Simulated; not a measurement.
# CaMn2As2

Level of theory: DFT, PBE, scalar-relativistic, collinear spin; plane waves to 420 eV with PAW datasets, Γ-centred 8×8×4 mesh, 0.05 eV Gaussian smearing. The datasets are the program's generated set soft_2.

```
As Ca Mn
1.0
     4.15275    0.00000    0.00000
    -2.07637    3.59639    0.00000
     0.00000    0.00000    6.95800
As Ca Mn
2 1 2
Cartesian
  2.0764 1.1988 5.1251
  0.0000 2.3976 1.8328
  0.0000 0.0000 0.0000
  0.0000 2.3976 4.2702
  2.0764 1.1988 2.6878
```

The chain of runs began from a structure of the Materials Project database, expanded in volume; all values here are this work's own. Such entries can be computed or ordered models and not known phases.

Magnetic state: antiferromagnetic, site spin moments Mn 3.48, -3.48 μB.

The run above is the reference. The same cell was run again with other input settings; several of them aren't fit for production, so the rows show the settings' effect and aren't properties of the material.

| keys changed | outcome | ΔE (meV/atom) | P (GPa) | gap on the mesh (eV) | cell moment (μB) | largest force component (eV/Å) | SCF iterations | rough core-seconds | new warnings |
| --- | --- | --- | --- | --- | --- | --- | --- | --- | --- |
| none (reference) | converged | 0.0 | 0.0 | metal | 0.00 | 0.006 | – | – | – |
| scf.eigensolver.kind: "davidson"; hamiltonian.hubbard: {"sites": [{"species": "Mn", "l": "d", "u_eff": 1.0}], "double_counting": "fll"}; scf.occupations.method: "gaussian" → "fermi_dirac"; scf.occupations.width: 0.05 → 0.025 | converged | – | 2.8 | 0.04 | 0.00 | 0.438 | 16 | 120 | filled band counts differ across k points |
| hamiltonian.xc: "pbe" → "lda" | converged | – | -7.2 | metal | 0.00 | 0.537 | 13 | 50 | – |
| basis.ecutrho_ratio: 4 → 8; scf.occupations.method: "gaussian" → "cold"; scf.occupations.width: 0.05 → 0.3 | converged | -0.7 | 0.0 | metal | 0.00 | 0.018 | 17 | 80 | – |
| scf.convergence.dr2_threshold: 1e-06 | converged | 0.0 | 0.0 | metal | 0.00 | 0.006 | 12 | 50 | force scf threshold loose; stress scf threshold loose |
| scf.mixing.algorithm: "broyden"; scf.mixing.beta: 0.1; scf.mixing.ndim: 4 | converged | 0.0 | 0.0 | metal | 0.00 | 0.006 | 24 | 100 | – |

These changes also left energy (to 0.1 meV/atom), pressure, gap, moment and forces as in the reference: scf.lower_state_search: "light" | basis.ecutrho_ratio: 4 → 8; scf.mixing.algorithm: "anderson"; scf.mixing.beta: 0.2; scf.mixing.ndim: 2; scf.convergence.dr2_threshold: 1e-06.

ΔE is the energy with the smearing extrapolated to zero. It is left out where the change alters the Hamiltonian or the spin treatment. The varied runs start from atomic densities (corrected by the program's trained start where that serves), with the default search for lower states unless a row changes it, while the reference went on from a saved state, so a magnet may end in another state whatever the setting.

(1) What happens with these changes: hamiltonian.xc: "pbe" → "revpbe"; hamiltonian.hubbard: {"sites": [{"species": "Mn", "l": "d", "u_eff": 5.0}], "double_counting": "fll"}?

Answer:

(1) outcome converged, P (GPa) 11.8, gap on the mesh (eV) 0.76, cell moment (μB) 0.00, largest force component (eV/Å) 1.725, SCF iterations 13, rough core-seconds 60.

1 further run (cut off, refused for memory, with changed atoms or starts, or in doubt) is left out.

Of the reference: The run wasn't fully tested for a lower electronic state. Site moments are of spin, integrated over atomic spheres.

Hardware for the timed runs behind this: 4 threads of Arm Neoverse V1. The hosts were shared with other jobs. The program was a development build.
